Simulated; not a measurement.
**LuTe: a single-point run**

The task is a single-point run on LuTe. The structure is shown as the input types it.

Computed with an electronic-structure code (DFT, r2SCAN, all-electron LAPW, scalar-relativistic, unless a step's input says otherwise).

## (1) The system as given

It takes space group Fm-3m (No. 225, cubic). The conventional cell has a = 5.892 Å, b = 5.892 Å, c = 5.892 Å, α = 90.00°, β = 90.00°, γ = 90.00°. Lu (site symmetry m-3m) has 6 Te at 2.95 Å as nearest neighbours. Around Te (site symmetry m-3m) lie 6 Lu at 2.95 Å.

Coordinates:

```
CELL_PARAMETERS angstrom
0.00000 2.94605 2.94605
2.94605 0.00000 2.94605
2.94605 2.94605 0.00000
ATOMIC_POSITIONS crystal
Lu 0.00000 0.00000 0.00000
Te 0.50000 0.50000 0.50000
```

## (2) The calculation

The input, input.yaml:

```yaml
crystal:
  lattice:
    - [0.0, 2.9460480619, 2.9460480619]
    - [2.9460480619, 0.0, 2.9460480619]
    - [2.9460480619, 2.9460480619, 0.0]
  atoms:
    - { symbol: Lu, position: [0.0, 0.0, 0.0] }
    - { symbol: Te, position: [0.5, 0.5, 0.5] }
kpoints:
  mp_grid: { grid: [1, 1, 1] }
scf:
  occupations: { method: fermi_dirac, width: 0.08 }
  max_iter: 80
hamiltonian:
  xc: r2scan
  pseudopotentials: { kind: all_electron, lapw: { basis_error: 0.001 } }
output:
  forces: true
  stress: true
  eigenvalues: true
```

On the command line:

```sh
dft run input.yaml --threads 1 --pin off --max-ram 2048MiB --backend cpu --events-out ev --progress --plain --runs-dir out
```

**Question.** How will this run end, and is anything wrong with its input?

The program finished normally. It gives a pressure of 64 GPa, which is large; a structure far from rest gives such values too, whatever the setting.

Look at the input: kpoints.mp_grid.grid is [1, 1, 1]. Band dispersion is ignored when only one k-point is used.

The test: set kpoints.mp_grid.grid to [12, 12, 12].

Run times: of two timed runs behind this (inputs of 2 atoms), the shorter took 4.8 s of wall time and the longer 39 s, on one thread of Arm Neoverse V1. The hosts were shared, so the times are rough. The program was a development build.
